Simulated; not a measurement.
**CsH: the effect of functional**

CsH:

```xyz
2
Lattice="0.0000 3.2091 3.2091 3.2091 0.0000 3.2091 3.2091 3.2091 0.0000" Properties=species:S:1:pos:R:3 pbc="T T T"
Cs    0.0000    0.0000    0.0000
H     3.2091    3.2091    3.2091
```

The cell isn't the ideal one: volume scaled by 1.02.

Alike in all runs:

- Program: an electronic-structure code
- Task: single point
- Potentials or basis: built-in PAW
- k mesh: 7 × 7 × 7
- Occupations: fermi-dirac, width 0.05 eV
- Spin: no spin polarisation

| functional | cutoff | gap on the mesh (eV) | pressure (GPa) |
| --- | --- | --- | --- |
| LDA | 420 eV (not typed: the program's choice for these potentials) | 2.25 | -1.4 |
| PBEsol | 420 eV (not typed: the program's choice for these potentials) | 2.43 | -0.7 |
| r2SCAN | 500 eV (not typed: the program's choice for these potentials) | ? | ? |

**Question.** What does the run with functional r2SCAN give?

**Answer.** gap on the mesh 2.93 eV; pressure -0.2 GPa.

Caveats: odd divisions of the mesh miss points on the zone boundary, where band edges often lie, so the gap on the mesh can be too wide; spin-orbit coupling is left out, which moves the levels of the heavy elements; the PAW data sets come from PBE, with cores solved anew for the run's functional, which leaves a small shift of forces and pressure.

A k mesh can miss the band edges.

Runs at the PBE level aren't shown here.

Wall-clock times with 2 atoms in the input: LDA single point, 0.56 s; PBEsol single point, 0.77 s; r2SCAN single point, 1.7 s. They ran on 2 threads of Arm Neoverse V2. Launch command: `dft run input.yaml --threads 2 --pin off --max-ram 5632MiB --backend cpu --events-out ev --progress --plain --runs-dir out`. This isn't a like-for-like benchmark. The hosts were shared with other jobs. The program was a development build.
